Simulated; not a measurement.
The system is InSe.

```xyz
8
Lattice="4.0473 0.0000 0.0000 -2.0237 3.5051 0.0000 0.0000 0.0000 18.0521" Properties=species:S:1:pos:R:3 pbc="T T T"
In    0.0000    2.3367    1.3971
In    0.0000    2.3367   16.6550
In    0.0000    0.0000    7.6289
In    0.0000    0.0000   10.4231
Se    0.0000    2.3367    6.3721
Se    0.0000    2.3367   11.6800
Se    2.0237    1.1684    2.6537
Se    2.0237    1.1684   15.3984
```

Measurements of this composition are mostly on another form, of space group No. 160.

| Item | Value |
| --- | --- |
| Program | unnamed code |
| Task | relaxation of cell and atoms |
| Functional | RPBE |
| Dispersion | D3(BJ) |
| Potentials or basis | built-in PAW |
| Cutoff | 420 eV (not typed: the program's choice for these potentials) |
| k mesh | 8 × 8 × 2 |
| Occupations | fermi-dirac, width 0.05 eV |
| Spin | no spin polarisation |

At the start: volume 32.01 Å³/atom.

How do energy, volume and symmetry change on relaxing?

It ends after 8 steps and the volume is 23.65 Å³/atom (-26.1 %); space group P-6m2 (No. 187, to 0.05 Å).

The path:
```csv
step,energy change (eV),largest force (eV/Å),volume (Å³)
1,0.0000,0.1478,256.09
2,-0.5802,0.5006,226.85
3,-0.9079,0.2092,208.84
4,-1.1737,0.2344,194.41
5,-1.3333,0.1216,185.74
6,-1.3450,0.0127,189.11
7,-1.3450,0.0008,189.19
8,-1.3350,0.0005,189.19
```

Final structure:
```
In Se
1.0
     3.73852    0.00000    0.00000
    -1.86926    3.23765    0.00000
     0.00000    0.00000   15.63047
In Se
4 4
Direct
  0.33333 0.66667 0.08642
  0.33333 0.66667 0.91358
  0.00000 0.00000 0.41362
  0.00000 0.00000 0.58638
  0.33333 0.66667 0.32362
  0.33333 0.66667 0.67638
  0.66667 0.33333 0.17678
  0.66667 0.33333 0.82322
```

Caveat: the volume moved by over 15 %; the plane-wave basis is chosen anew once the cell has moved, so the energies of steps on either side of that aren't comparable; the PAW data sets come from PBE, with cores solved anew for the run's functional, which leaves a small shift of forces and pressure.

Time and hardware: a run of the RPBE+D3(BJ) cell relaxation behind this (8 atoms in its input) needed 1.8 min (wall time) on 4 threads of Arm Neoverse V1, with a peak memory of 0.9 GiB. Launch command: `dft run input.yaml --threads 4 --pin off --max-ram 11264MiB --backend cpu --events-out ev --progress --plain --runs-dir out`. The host was shared, and the program was a development build.
